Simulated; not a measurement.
Crystal: EuZn2P2.

```
CELL_PARAMETERS angstrom
4.06419 0.00000 0.00000
-2.03209 3.51969 0.00000
0.00000 0.00000 6.91073
ATOMIC_POSITIONS crystal
Eu 0.00000 0.00000 0.00000
Zn 0.33333 0.66667 0.63406
Zn 0.66667 0.33333 0.36594
P 0.33333 0.66667 0.27023
P 0.66667 0.33333 0.72977
```

The cell is a database's computed one.

Base run:

- Program: an electronic-structure code
- Functional: PBEsol
- Potentials or basis: built-in PAW
- Cutoff: 420 eV (not typed: the program's choice for these potentials)
- k mesh: 8 × 8 × 4
- Occupations: fermi-dirac, width 0.05 eV
- Spin: collinear spin, ferromagnetic start
- Starting moments: [7.0, 0.0, 0.0, 0.0, 0.0] μB
- Hubbard terms: Eu f U = 4 eV

Its results: band gap on the k mesh none (metal or under the smearing width); pressure -2.0 GPa; net moment 7.00 μB per cell; site moments Eu +6.83; Zn -0.00; P -0.03 μB; largest force 0.038 eV/Å.

Question: The run is repeated on the same cell with these changes: hubbard terms from Eu f U = 4 eV to Eu f U = 2 eV. What comes out?

Answer: Band gap on the k mesh none (metal or under the smearing width); pressure -2.5 GPa; net moment 7.00 μB per cell; site moments Eu +6.79; Zn -0.00; P -0.03 μB; largest force 0.091 eV/Å.

Caveats: the magnetic or orbital state may not be the lowest; spin-orbit coupling is left out, which moves the levels of the heavy elements; a cell with one magnetic atom can't hold antiferromagnetic order, which such compounds often take; the PAW data sets come from PBE, with cores solved anew for the run's functional, which leaves a small shift of forces and pressure.

Time and hardware: of two timed runs behind this (PBEsol+U band structure; inputs of 5 atoms), the shorter took 42 s of wall time and the longer 46 s, on 2 threads of Arm Neoverse V2. Launch command: `dft run input.yaml --threads 2 --pin off --max-ram 5632MiB --backend cpu --events-out ev --progress --plain --runs-dir out`. The hosts were shared, and the program was a development build.
